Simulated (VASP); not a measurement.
Here is a VASP 6.6.1 calculation.

The input INCAR:

```
SYSTEM = MgSi
ALGO = Normal ; EDIFF = 1E-7
ENCUT = 520 ; GGA = PS
ISIF = 2 ; ISMEAR = -1
LASPH = .True. ; LCHARG = .True.
LELF = .True. ; LREAL = .False.
LVHAR = .True. ; LWAVE = .False.
NBANDS = 14 ; NELM = 60
PREC = Accurate ; SIGMA = 0.05
```

The input KPOINTS:

```
k-points
0
Gamma
  9 9 6
  0 0 0
```

File POSCAR:

```
MgSi
1.0
    5.3304010000     -1.4828100000      0.0000000000
    5.3304010000      1.4828100000      0.0000000000
   -1.6527050000      0.0000000000      4.4806280000
Si Mg
2 2
Direct
    0.3528790000      0.3470420000      0.1610810000
    0.6657800000      0.6425410000      0.8546370000
    0.0987630000      0.1128360000      0.3222740000
    0.9074310000      0.8953760000      0.6885870000
```

Potentials or basis: VASP PAW PBE potentials, release 64 (Si, Mg).

Command:

```bash
$ cat potpaw_PBE.64/Si/POTCAR potpaw_PBE.64/Mg/POTCAR > POTCAR
$ mpirun -np 1 vasp_std > vasp.out
```

**Question.** What does it give for the band gap on the k mesh?

**Answer.** None (metal or under the smearing width).

**Question.** What does it give for the largest force?

**Answer.** 0.256 eV/Å.

**Question.** Estimate the pressure.

**Answer.** -0.9 GPa.

Stress tensor (GPa, compression positive):
```
-2.86 -0.05 -0.39
-0.05  2.17  0.10
-0.39  0.10 -1.98
```

Caveat: the PAW data sets were made with another functional, which shifts forces and pressure a little.

The PBEsol single point behind this (4 atoms in its input) took 2.1 min on one MPI rank of Intel Xeon 6975P-C (Granite Rapids). The host was shared, so the time is rough.
